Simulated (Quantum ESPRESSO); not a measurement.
CaZn:

```
Zn Ca
1.0
     0.00000    3.08872    3.08872
     3.08872    0.00000    3.08872
     3.08872    3.08872    0.00000
Zn Ca
1 1
Direct
  0.50000 0.50000 0.50000
  0.00000 0.00000 0.00000
```

The cell comes from a database or a generator and needn't be the stable form of this composition.

| Quantity | Value |
| --- | --- |
| Program | Quantum ESPRESSO 7.5 |
| Task | single point |
| Functional | PBE |
| Potentials or basis | SSSP 1.3 efficiency PBE |
| Cutoff | 748 eV |
| Density cutoff | 5987 eV |
| k mesh | 8 × 8 × 8 |
| Occupations | fermi-dirac, width 0.05 eV |
| Spin | no spin polarisation |

On this cell: pressure -0.3 GPa; largest force zero by symmetry; band gap on the k mesh none (metal or under the smearing width).

The same run follows on a disturbed copy (atoms moved at random, drawn with an rms of 0.05 Å):

```
Zn Ca
1.0
     0.00000    3.08872    3.08872
     3.08872    0.00000    3.08872
     3.08872    3.08872    0.00000
Zn Ca
1 1
Direct
  0.49681 0.50756 0.50286
  0.00081 0.99072 0.00440
```

Task: What does the disturbed cell give?

Result: The energy (extrapolated to zero smearing) moves by +2.3 meV/atom; pressure -0.2 GPa; largest force 0.145 eV/Å; band gap on the k mesh none (metal or under the smearing width).

Forces in eV/Å, atoms in the order of the input:
```
Zn  -0.107  0.038 -0.090
Ca   0.107 -0.038  0.090
```

Timing: of two timed runs behind this (PBE single point; inputs of 2 atoms), the shorter took 35 s of wall time and the longer 2.4 min, on one thread of AMD EPYC 7R13 (Zen 3). Launch command of the longer: `OMP_NUM_THREADS=1 pw.x -in pw.in > pw.out`. The hosts were shared with other jobs.
